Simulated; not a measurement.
Runs of the program on AgBr. The structure is cubic, space group Fm-3m (No. 225). The conventional cell has a = 5.740 Å, b = 5.740 Å, c = 5.740 Å, α = 90.00°, β = 90.00°, γ = 90.00°. Ag (site symmetry m-3m) has 6 Br at 2.87 Å as nearest neighbours. Around Br (site symmetry m-3m) lie 6 Ag at 2.87 Å.

| task | level | potentials or basis | spin | U | cell | k mesh | cutoff (eV) | smearing | hubbard projectors | double counting | other keys | gap on the mesh (eV) | pressure (GPa) |
| --- | --- | --- | --- | --- | --- | --- | --- | --- | --- | --- | --- | --- | --- |
| electric field gradients | r2SCAN+D3(BJ) | built-in PAW | SOC, no magnetisation | - | as given | 8 × 8 × 8 | 500 | fermi-dirac 0.01 eV | - | - | - | (b) | -0.1 |
| relaxation of cell and atoms | HSE03 | built-in PAW | SOC, no magnetisation | - | relaxed | 5 × 5 × 5 | 420 | cold 0.15 eV | - | - | hamiltonian.pseudopotentials = kind paw_fr; … | 1.85 | 0.0 |
| Wannier functions | BLYP | PseudoDojo standard (PBE files) | SOC, no magnetisation | - | as given | 8 × 8 × 8 | 1116 | fixed | - | - | - | 0.64 | - |
| single point | r2SCAN+U | PseudoDojo standard (PBE files) | SOC, no magnetisation | Ag d U = 4 eV | as given | 8 × 8 × 8 | 1116 | fermi-dirac 0.1 eV | all-electron-ortho-atomic | fll (the default) | scf.occupations.method = fermi_dirac; scf.occupations.width = 0.1 | (a) | 1.1 |
| single point | LDA | JTH PAW LDA | off | - | cell strained at random at fixed volume | 8 × 8 × 8 | 1380 | fermi-dirac 0.025 eV | - | - | - | 0.29 | -4.2 |

Problem. Fill in the values left out.

Solution. (a) 1.66; (b) 1.21.

Caveats: the PAW data sets come from PBE, with cores solved anew for the run's functional, which leaves a small shift of forces and pressure (some runs); the potentials were made for another functional, which shifts forces and pressure (some runs); the dispersion damping was fitted for another functional or another form of the correction (some runs); the magnetic or orbital state may not be the lowest (some runs); odd divisions of the mesh miss points on the zone boundary, where band edges often lie, so the gap on the mesh can be too wide (some runs); the plane-wave basis is chosen anew once the cell has moved, so the energies of steps on either side of that aren't comparable (some runs); the meta-GGA runs on potentials made for a GGA (some runs).

A k mesh can miss the band edges, and rows without SOC leave out spin-orbit coupling on Ag, Br.

The runs don't all hold the same shells in valence.

Timing: 5 timed runs behind this (inputs of 2 atoms) took 13 s to 5.9 min of wall time each (median 63 s), on one thread of Intel Xeon Platinum 8375C (Ice Lake). Among them: LDA single point, 28 s; r2SCAN+U single point with spin-orbit coupling, 63 s; HSE03 cell relaxation, 5.9 min. Launch command: `dft run input.yaml --threads 1 --pin off --max-ram 2560MiB --backend cpu --events-out ev --progress --plain --runs-dir out`. This isn't a like-for-like benchmark. The hosts were shared with other jobs. The program was a development build.
